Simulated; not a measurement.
The system is FeSb.

```
CELL_PARAMETERS angstrom
4.06000 0.00000 0.00000
-2.03000 3.51606 0.00000
0.00000 0.00000 5.13000
ATOMIC_POSITIONS crystal
Sb 0.66667 0.33333 0.75000
Sb 0.33333 0.66667 0.25000
Fe 0.00000 0.00000 0.50000
Fe 0.00000 0.00000 0.00000
```

```yaml
Program: an electronic-structure code
Task: single point
Functional: PBEsol
Potentials_or_basis: built-in PAW
Cutoff: "420 eV (not typed: the program's choice for these potentials)"
k_mesh: 8 × 8 × 5
Occupations: fermi-dirac, width 0.05 eV
Spin: collinear spin, ferromagnetic start
Starting_moments: "[0.0, 0.0, 3.0, 3.0] μB"
```

On this cell: pressure -9.1 GPa; largest force under 0.003 eV/Å; net moment 3.02 μB per cell; site moments Sb -0.06; Fe +1.62 μB; band gap on the k mesh none (metal or under the smearing width).

The same run follows on a disturbed copy (atoms moved at random, drawn with an rms of 0.05 Å):

```xyz
4
Lattice="4.0600 0.0000 0.0000 -2.0300 3.5161 0.0000 0.0000 0.0000 5.1300" Properties=species:S:1:pos:R:3 pbc="T T T"
Sb    2.0433    1.1394    3.8379
Sb    0.0471    2.3884    1.2712
Fe   -0.0110    0.0204    2.5354
Fe   -0.0292   -0.0158   -0.0242
```

What does the disturbed cell give?

The energy (extrapolated to zero smearing) moves by +8.1 meV/atom; pressure -8.8 GPa; largest force 0.563 eV/Å; net moment 3.01 μB per cell; site moments Sb -0.06; Fe +1.62, +1.61 μB; band gap on the k mesh none (metal or under the smearing width).

Forces in eV/Å, atoms in the order of the input:
```
Sb  -0.198  0.244 -0.040
Sb  -0.467 -0.314 -0.018
Fe   0.269 -0.067  0.068
Fe   0.397  0.137 -0.009
```

Stress tensor (GPa, compression positive):
```
 -6.98   0.51  -0.02
  0.51  -9.00  -0.04
 -0.02  -0.04 -10.46
```

Caveats: only a ferromagnetic start was run, and an antiferromagnetic order may lie lower in energy; the PAW data sets come from PBE, with cores solved anew for the run's functional, which leaves a small shift of forces and pressure.

Run times: of two timed runs behind this (PBEsol single point; inputs of 4 atoms), the shorter took 5.9 s of wall time and the longer 48 s, on 2 threads of Intel Xeon 6975P-C (Granite Rapids). Launch command: `dft run input.yaml --threads 2 --pin off --max-ram 5632MiB --backend cpu --events-out ev --progress --plain --runs-dir out`. The hosts were shared, and the program was a development build.
